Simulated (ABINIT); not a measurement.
GaAs:

```
As Ga
1.0
     3.99359    0.00000    0.00000
    -1.99680    3.45855    0.00000
     0.00000    0.00000    6.58611
As Ga
2 2
Direct
  0.66667 0.33333 0.87402
  0.33333 0.66667 0.37402
  0.66667 0.33333 0.49998
  0.33333 0.66667 0.99998
```

Measurements of this composition are mostly on another form, of space group No. 216.

| Item | Value |
| --- | --- |
| Program | ABINIT 10.8.3 (patched build) |
| Task | single point |
| Functional | PBE |
| Potentials or basis | JTH PAW PBE v2.0 |
| Cutoff | 463 eV |
| k mesh | 8 × 8 × 4 |
| Occupations | fermi-dirac, width 0.05 eV |
| Spin | no spin polarisation |

On this cell: pressure 2.7 GPa; largest force 0.017 eV/Å; band gap on the k mesh 0.46 eV, direct.

The same run follows on a disturbed copy (atoms moved at random, drawn with an rms of 0.05 Å):

```
CELL_PARAMETERS angstrom
3.99359 0.00000 0.00000
-1.99680 3.45855 0.00000
0.00000 0.00000 6.58611
ATOMIC_POSITIONS crystal
As 0.66864 0.34380 0.87142
As 0.31876 0.66348 0.37364
Ga 0.67061 0.33111 0.49952
Ga 0.33637 0.66425 0.00664
```

Q: What changes?

A: The energy moves by +12.9 meV/atom; pressure 2.8 GPa; largest force 0.716 eV/Å; band gap on the k mesh 0.32 eV, direct.

Forces on the atoms (eV/Å):
```
As   0.288 -0.371  0.302
As   0.677  0.091  0.196
Ga  -0.663 -0.064  0.052
Ga  -0.302  0.343 -0.550
```

Stress tensor (GPa, compression positive):
```
 3.04  0.57 -0.98
 0.57  1.83  0.27
-0.98  0.27  3.58
```

A k mesh can miss the band edges.

Timing: of two timed runs behind this (PBE single point; inputs of 4 atoms), the shorter took 90 s of wall time and the longer 7.4 min, on one thread of Arm Neoverse V1. Launch command: `abinit run.abi > log 2>&1`. The hosts were shared with other jobs, which can slow a run.
